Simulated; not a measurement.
## Calculated O-17 nuclear quadrupole resonance for AlHSO5

Cell: a computed structure from the Materials Project (it need not be an observed phase), atoms as given.

```cif
data_AlHSO5
_symmetry_space_group_name_H-M 'C2/c'
_symmetry_Int_Tables_number 15
_cell_length_a 7.1572
_cell_length_b 7.2549
_cell_length_c 7.0754
_cell_angle_alpha 90.000
_cell_angle_beta 118.998
_cell_angle_gamma 90.000
loop_
_atom_site_label
_atom_site_type_symbol
_atom_site_symmetry_multiplicity
_atom_site_Wyckoff_symbol
_atom_site_fract_x
_atom_site_fract_y
_atom_site_fract_z
Al Al 4 b 0.5000 0.0000 0.0000
H H 4 e 0.5000 0.7806 0.2500
S S 4 e 0.5000 0.3691 0.2500
O7 O 8 f 0.1873 0.9920 0.3495
O11 O 8 f 0.5095 0.2510 0.0834
O15 O 4 e 0.5000 0.9152 0.2500
```

One atom of each set is listed; the run and its k-mesh use a cell of 16 atoms with edges of 5.10, 5.10, 7.08 Å.

All values are calculated (DFT, r2SCAN, plane waves and PAW, scalar-relativistic, 500 eV cutoff, Γ-centred 5×5×4 k-points, Fermi–Dirac smearing 0.02 eV), not measured.

O-17: I = 5/2, Q = -25.58 mb (year-2017 value). Static lattice, zero field.

Task: At which frequencies do the O-17 NQR lines lie?

Result: For I = 5/2 and η = 0 the lines are 3|C_Q|/20 and twice that; η pulls their ratio below 2. At large η the states mix, and weaker lines appear at sums of the main ones; lines under 5 % of the strongest are left out.

```json
{"site": "O7", "atoms": "4", "V_zz (10²¹ V/m²)": "15.29", "C_Q (MHz)": "-9.46", "η": "0.10", "line frequencies (MHz)": "1.43, 2.83"}
{"site": "O11", "atoms": "4", "V_zz (10²¹ V/m²)": "15.07", "C_Q (MHz)": "-9.32", "η": "0.08", "line frequencies (MHz)": "1.41, 2.79"}
{"site": "O15", "atoms": "2", "V_zz (10²¹ V/m²)": "-12.63", "C_Q (MHz)": "7.81", "η": "0.92", "line frequencies (MHz)": "1.95, 2.09, 4.05"}
```

At O7 and O11 V_zz points along the shorter of its two bonds, to S (within 5°) in each case.

At this cell the r2SCAN pressure is -5 GPa, so with r2SCAN the cell would shrink if it were relaxed. The entry's cell may itself be off. The largest force is 0.5 eV/Å, so the atoms aren't at the calculated equilibrium and relaxing them would move these values.

Time and hardware: the run behind this (16 atoms in its input) took 44 s of wall time on one thread of Arm Neoverse V2. Command: `dft run input.yaml --threads 1 --pin off --max-ram 2560MiB --backend cpu --events-out ev --progress --plain --runs-dir out`. The host was shared, so the time is rough. The program was a development build.
